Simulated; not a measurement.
# Defect calculation, host HfO2

The calculation used DFT PBEsol, scalar-relativistic, plane waves, PAW. (420 eV cutoff, 2×2×2 k-mesh, Gaussian smearing of 0.01 eV, collinear spin in charge 0 alone)

Host crystal, relaxed:

```yaml
crystal:
  lattice:
    - [4.83012, 0.00000, 0.00000]
    - [0.00000, 4.83012, 0.00000]
    - [0.00000, 0.00000, 3.20972]
  atoms:
    - { symbol: Hf, position: [0.00000, 0.00000, 0.00000] }
    - { symbol: Hf, position: [0.50000, 0.50000, 0.50000] }
    - { symbol: O, position: [0.19497, 0.80503, 0.50000] }
    - { symbol: O, position: [0.30503, 0.30503, 0.00000] }
    - { symbol: O, position: [0.69497, 0.69497, 0.00000] }
    - { symbol: O, position: [0.80503, 0.19497, 0.50000] }
```

Supercell of 24 atoms, rows in host cell vectors: -1 -1 0; -1 1 0; 1 0 -2. Atoms relax at the host's cell from a start displaced at random by 0.06 Å near the defect, so other minima may exist. The cell is small, so energies carry finite-size errors of tenths of an eV. The host's Kohn–Sham gap is 3.89 eV. Atoms are taken from and returned to the elements' standard states. Charged cells are corrected for image charges with the computed static dielectric tensor (mean 28.6) and aligned with the host's potential at far atoms (alignment terms reach 0.41 eV; the program doubts the alignment in some charges, where it is up to 0.41 eV). No band-filling term is added, and the Fermi level counts from the host's valence band top.

Spin-orbit coupling is left out, which matters for the bands and energies of heavy elements.

The defect is an interstitial at (0.050, 0.600, 0.062) of the host cell.

```json
{"charge": "0", "E_f at the valence band top (eV)": "0.41", "over the neutral state (eV)": "0.00", "moment (μB)": "1.00", "largest move (Å)": "0.74", "atoms near the site": "1 O at 2.02 Å, 1 Hf at 2.21 Å, 1 Hf at 2.28 Å, 1 O at 2.33 Å, 1 O at 2.44 Å, 1 O at 2.45 Å, 1 Hf at 2.51 Å"}
{"charge": "-1", "E_f at the valence band top (eV)": "0.58", "over the neutral state (eV)": "0.17", "moment (μB)": "0.00", "largest move (Å)": "0.72", "atoms near the site": "2 O at 2.28 Å, 1 Hf at 2.29 Å, 1 Hf at 2.33 Å, 1 O at 2.33 Å, 1 O at 2.35 Å, 1 Hf at 2.43 Å, 1 Hf at 2.58 Å, 1 O at 2.82 Å"}
```

Among the charges computed the stable one is 0 at the valence band top, changing to -1 at 0.17 eV. Other sites of the defect weren't tried.

Task: Which element is it? Judge by the nearest distance in charge 0 and covalent radii.
A. F
B. Cs
C. H

Result: A. The nearest neighbour is O at 2.02 Å, and the summed covalent radii with O are 3.10 Å for Cs, 1.23 Å for F, 0.97 Å for H, so F fits best. Bonds can miss such sums by a tenth of an ångström or more.

This rutile-type form isn't the usual stable structure of the compound.

Run times: 6 of the runs behind this (inputs of 2 to 25 atoms) needed 1.4 s to 3.5 min of wall time each (median 11 s), on 1 to 4 threads of AMD EPYC 9R45 (Zen 5) or virtual AMD Turin (Zen 5), where recorded. For example: PBEsol single point (24 atoms), 3.3 s on 4 threads; PBEsol relaxation (2 runs, 25 atoms), 39 s to 3.5 min each on 4 threads. Launch command of the longest: `dft run input.yaml --threads 4 --pin off --max-ram 10240MiB --backend cpu --events-out ev --progress --plain --runs-dir out`. The times give a sense of scale, and aren't a controlled comparison. Some machines were shared with other jobs. The program was a development build.
